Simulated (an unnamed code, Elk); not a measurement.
**SnAs by two all-electron programs**

```xyz
2
Lattice="0.0000 2.8405 2.8405 2.8405 0.0000 2.8405 2.8405 2.8405 0.0000" Properties=species:S:1:pos:R:3 pbc="T T T"
Sn    0.0000    0.0000    0.0000
As    2.8405    2.8405    2.8405
```

Atoms are numbered in the order listed.

The cell is COD entry 9008723, as deposited and not checked against the literature; nothing was relaxed. It differs from other determinations.

Spin–orbit coupling is left out, though it moves levels of the heavy atoms by tenths of an eV or more.

Methods: DFT, PBE, all-electron LAPW, scalar-relativistic (unnamed code); DFT, PBE, all-electron APW+lo, Dirac cores, scalar-relativistic bands (Elk 11.2.3 with local patches).

For LAPW: a Γ-centred 11×11×11 k mesh, Fermi–Dirac smearing of 0.05 eV, basis error target 0.5 meV/atom, no spin polarisation. Elk uses a Γ-centred 9×9×9 k mesh, Fermi–Dirac smearing of 0.0544 eV, R·Kmax = 8 on the mean sphere radius, lmax = 10.

Levels are in eV from the Fermi level of each run, named by the unnamed code's filling and matched by band index.

```tsv
quantity	unnamed code	Elk	difference
third level below zero at W (0.500, 0.250, 0.750)	-7.196	-7.219	-0.023
highest filled level at W (0.500, 0.250, 0.750)	-5.030	-5.054	-0.024
lowest empty level at W (0.500, 0.250, 0.750)	0.872	0.848	-0.024
third empty level at W (0.500, 0.250, 0.750)	5.938	5.943	+0.005
third level below zero at Γ (0.000, 0.000, 0.000)	-1.206	-1.229	-0.023
lowest empty level at Γ (0.000, 0.000, 0.000)	5.518	5.511	-0.007
third level below zero at X (0.500, 0.000, 0.500)	-5.586	-5.610	-0.024
highest filled level at X (0.500, 0.000, 0.500)	-3.468	-3.493	-0.025
lowest empty level at X (0.500, 0.000, 0.500)	2.609	2.589	-0.020
```

Problem. How closely do the listed levels (all under 8 eV) agree, and where least?

Solution. On average within 19 meV; the largest difference is 25 meV, for the highest filled level at X (0.500, 0.000, 0.500). Mesh, smearing or basis can differ between the runs, so the differences give a measure of numerical error and don't rank the programs.

Wall times with 2 atoms in the input: unnamed code, 21 s, on one thread (processor not recorded). The unnamed code was a development build.
